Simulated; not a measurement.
A run on an 8-atom cell of Mg3ZnO4 (R-3m) from a materials database left the output below. The cell was relaxed beforehand with r2SCAN.

The cell:
```cif
data_structure
_symmetry_space_group_name_H-M 'P 1'
_symmetry_Int_Tables_number 1
_cell_length_a 9.8869
_cell_length_b 9.8869
_cell_length_c 9.8869
_cell_angle_alpha 17.373
_cell_angle_beta 17.373
_cell_angle_gamma 17.373
_cell_volume 75.20
loop_
_atom_site_label
_atom_site_type_symbol
_atom_site_fract_x
_atom_site_fract_y
_atom_site_fract_z
_atom_site_occupancy
Mg1 Mg 0.75031 0.75031 0.75031 1
Mg2 Mg 0.50000 0.50000 0.50000 1
Mg3 Mg 0.24969 0.24969 0.24969 1
Zn1 Zn 0.00000 0.00000 0.00000 1
O1 O 0.87482 0.87482 0.87482 1
O2 O 0.62366 0.62366 0.62366 1
O3 O 0.37634 0.37634 0.37634 1
O4 O 0.12518 0.12518 0.12518 1
```

Main lines of the log:
```
scf.n_extra_bands = 6 over 33 filled bands (N_el = 66.0): the run solves 39 bands
Pseudopotential: Mg, paw, valence charge 10, recommended cutoff 420 eV (normal)
Pseudopotential: Zn, paw, valence charge 12, recommended cutoff 420 eV (normal)
Pseudopotential: O, paw, valence charge 6, recommended cutoff 420 eV (normal)
Functional definition: PBE
Crystal: 8 atoms, lattice volume = 75.197 Å³
Basis set: ecut = 420 eV, 1425 PW (Γ), FFT grids on a1−a3, a2−a3, a3
Symmetry: 12 space group operations
Space group: R-3m (ITA 166)
k-points: 116 of 1000
preconditioner: auto → Resta (q_TF=auto, 2.670 Å⁻¹)  ε∞=4.7  [insulator: Δε(μ)=3.363 eV  σ=0.020 eV  ℏωp=27.8 eV]
Free energy (F): -11368.912217 eV
Fermi energy:    10.569807 eV
--- Per-component energies (eV) ---
  E_band       = -792.354696
  E_kinetic    = 1075.048801
  E_local      = -6532.617156
  E_nonlocal   = 1098.469343
  E_hartree    = 2374.392451
  E_xc         = -526.214970
  E_vxc        = -550.345284
  E_paw        = -3342.954455
  E_vpaw       = -631.714963
  E_ewald      = -5515.045812
--- Forces (eV/Å), atoms counted from 1 ---
  atom   1  Mg      0.00000      0.00000    -0.01363
  atom   2  Mg      0.00000      0.00000      0.00000
  atom   3  Mg      0.00000      0.00000      0.01363
  atom   4  Zn      0.00000      0.00000      0.00000
  atom   5  O       0.00000      0.00000    -0.00271
  atom   6  O       0.00000      0.00000    -0.12506
  atom   7  O       0.00000      0.00000      0.12506
  atom   8  O       0.00000      0.00000      0.00271
--- Stress (GPa, compression-positive) ---
        6.270411       0.000000       0.000000
        0.000000       6.270411       0.000000
        0.000000       0.000000       6.075140
  P = ⅓ Tr σ = 6.2053 GPa (62.053 kbar)
--- Band table (eV; the first three rows and the last of 116) ---
  k-point 0: bands = […, 7.9581, 8.3688, 8.4036, 8.4036, 8.8292, 8.8292, 12.2378, 14.9913, 15.1200, 16.1369, …]
  k-point 1: bands = […, 7.8792, 7.8967, 8.1274, 8.3372, 8.6669, 8.7766, 12.8146, 15.3177, 15.6297, 16.5946, …]
  k-point 2: bands = […, 7.6855, 7.6955, 7.7086, 8.1599, 8.5372, 8.6751, 13.9026, 16.0545, 16.6631, 17.6173, …]
  k-point 115: bands = […, 8.1885, 8.1885, 8.2631, 8.2631, 8.8514, 8.8514, 12.7889, 14.0130, 15.6910, 16.1462, …]
```

Q: Reconstruct the input, leaving the band path aside.

A:
```yaml
crystal:
  # lattice and atoms as above
kpoints:
  mp_grid: { grid: [10, 10, 10] }
hamiltonian:
  xc: pbe
scf:
  occupations: { method: fermi_dirac, width: 0.02 }
  n_extra_bands: 6
output:
  forces: true
  stress: true
  eigenvalues: true
```
A single point prints forces and stress when the output block asks for them. Keys that aren't typed take their defaults; thresholds and the kind of smearing can't be read off these lines.

Run as `dft run input.yaml --threads 4 --pin off --max-ram 6451MiB --backend cpu --events-out ev --progress --plain --runs-dir out`. Wall time 15 s on 4 threads of AMD EPYC (Zen 3), with other jobs on the host; peak host memory 0.56 GiB.

(Simulation; spin polarisation is off.)
